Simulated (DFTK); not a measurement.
Here is a DFTK 0.8.2 calculation.

run.jl

```julia
using DFTK
using PseudoPotentialData
using Unitful, UnitfulAtomic
using LinearAlgebra, Printf
include("save.jl")
disable_threading()

# lattice vectors are the columns
lattice = austrip(1u"Å") * [           0.0        2.23455        2.23455;
                  2.23455            0.0        2.23455;
                  2.23455        2.23455            0.0]
symbols   = [:Nb, :C]
positions = [[0.0, 0.0, 0.0],
             [0.5, 0.5, 0.5]]
pseudopotentials = PseudoFamily("dojo.nc.sr.pbesol.v0_4_1.standard.upf")
elements = Dict(s => ElementPsp(s, pseudopotentials) for s in unique(symbols))
atoms    = [elements[s] for s in symbols]

build_model(lattice, positions; symmetries=true) =
    model_DFT(lattice, atoms, positions;
              functionals=PBEsol(),
              temperature=austrip(0.05u"eV"),
              smearing=Smearing.FermiDirac(),
              symmetries)
Ecut  = 41.0  # hartree
kgrid = [10, 10, 10]
tol   = 1e-6
to_GPa = ustrip(uconvert(u"GPa", 1u"hartree/bohr^3"))

results["points"] = []
for scale in [0.94, 0.96, 0.98, 1.0, 1.02, 1.04, 1.06]
    println("\n=== scale = ", scale)
    model = build_model(cbrt(scale) * lattice, positions)
    basis = PlaneWaveBasis(model; Ecut, kgrid)
    t0 = time()
    scfres = self_consistent_field(basis;
                                   tol,
                                   nbandsalg=AdaptiveBands(model; n_bands_converge=13))
    seconds = time() - t0
    @printf "SCF: %d iterations, %.1f s\n" scfres.n_iter seconds
    forces = compute_forces_cart(scfres)
    stress = compute_stresses_cart(scfres)
    @printf "V = %.5f Å^3  F = %.8f Ha  max force = %.5f eV/Å  p = %.4f GPa\n" ustrip(auconvert(u"Å^3", model.unit_cell_volume)) scfres.energies.total ustrip(auconvert(u"eV/Å", maximum(norm, forces))) (-tr(stress) / 3 * to_GPa)
    push!(results["points"], save_scf!(scfres; forces, stress, d=Dict{String,Any}("seconds" => seconds, "n_matvec" => get(scfres, :n_matvec, 0))))
end

# third-order Birch-Murnaghan fit in x = V^(-2/3)
V = [0.94, 0.96, 0.98, 1.0, 1.02, 1.04, 1.06] * abs(det(lattice))
E = [p["total"] for p in results["points"]]
x = V .^ (-2 / 3)
c = [x .^ 0 x x .^ 2 x .^ 3] \ E
Δ = c[3]^2 - 3c[2] * c[4]
if Δ > 0
    x0 = (-c[3] + sqrt(Δ)) / 3c[4]
    B0 = 4 / 9 * x0^(7 / 2) * (2c[3] + 6c[4] * x0)
    @printf "V0 = %.4f Å^3  B0 = %.2f GPa\n" ustrip(auconvert(u"Å^3", x0^(-3 / 2))) B0 * to_GPa
end
```

Potentials or basis: dojo.nc.sr.pbesol.v0_4_1.standard.upf (PBEsol).

The run is started by

```sh
$ julia --threads=1 run.jl  # save.jl only writes the numbers to a file and isn't shown; printed stress counts tension as positive; times include loading and compiling
```

Question: Predict the pressure derivative of the bulk modulus.

Answer: 4.2.

Question: Estimate the bulk modulus.

Answer: 320 GPa.

Question: Predict the equilibrium volume.

Answer: 11.03 Å³/atom.

Energy against volume, from the lowest point:
```csv
volume (Å³/atom),energy (meV/atom)
10.488,27.85
10.711,8.68
10.934,0.00
11.158,0.76
11.381,10.00
11.604,26.89
11.827,50.65
```

Timing: a run of the PBEsol equation of state behind this (2 atoms in its input) took 9.9 min on one thread of Intel Xeon Platinum 8375C (Ice Lake). The host was shared with other jobs.
